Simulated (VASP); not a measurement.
Write the native input for VASP 6.6.1 that does the following.

```
Task                   : single point
Functional             : PBEsol
Potentials or basis    : VASP PAW PBE potentials, release 64 (Li_sv, Br)
Cutoff                 : 520 eV
k mesh                 : 6 × 6 × 4
Occupations            : gaussian, width 0.02 eV
Spin                   : no spin polarisation
Dipole correction      : no
Further INCAR settings : ALGO = Normal; EDIFF = 1e-06; NBANDS = 18
```

The structure of LiBr lies in POSCAR:

```
LiBr
1.0
    3.9028219662      0.0000000000      0.0000000000
   -1.9514109831      3.3799429692      0.0000000000
    0.0000000000      0.0000000000      6.7116311087
Li Br
2 2
Direct
    0.6666666700      0.3333333300      0.9142260711
    0.3333333300      0.6666666700      0.4142260711
    0.6666666700      0.3333333300      0.4607719289
    0.3333333300      0.6666666700      0.9607719289
```

The cell comes from a database or a generator and needn't be the stable form of this composition.

The cell isn't the ideal one: strained and moved within the space group.

The input as run:

INCAR

```
ALGO = Normal
EDIFF = 1E-6
ENCUT = 520
GGA = PS
ISIF = 2
ISMEAR = 0
LASPH = True
LCHARG = True
LELF = True
LREAL = False
LVHAR = True
LWAVE = False
NBANDS = 18
NELM = 100
PREC = Accurate
SIGMA = 0.02
```

KPOINTS

```
k-points
0
Gamma
  6 6 4
```

Potentials or basis: VASP PAW PBE potentials, release 64 (Li_sv, Br).

Command:

```bash
$ cat potpaw_PBE.64/Li_sv/POTCAR potpaw_PBE.64/Br/POTCAR > POTCAR
$ mpirun -np 1 vasp_std > vasp.out
```

It gave:

```json
{
 "Largest force": "0.389 eV/Å",
 "Band gap on the k mesh": "4.95 eV, direct"
}
```

Caveat: the PAW data sets were made with another functional, which shifts forces and pressure a little.

It took 22 s on 1 thread of Intel(R) Xeon(R) Platinum 8559C (Emerald Rapids), on a shared host, peak memory 0.2 GiB.
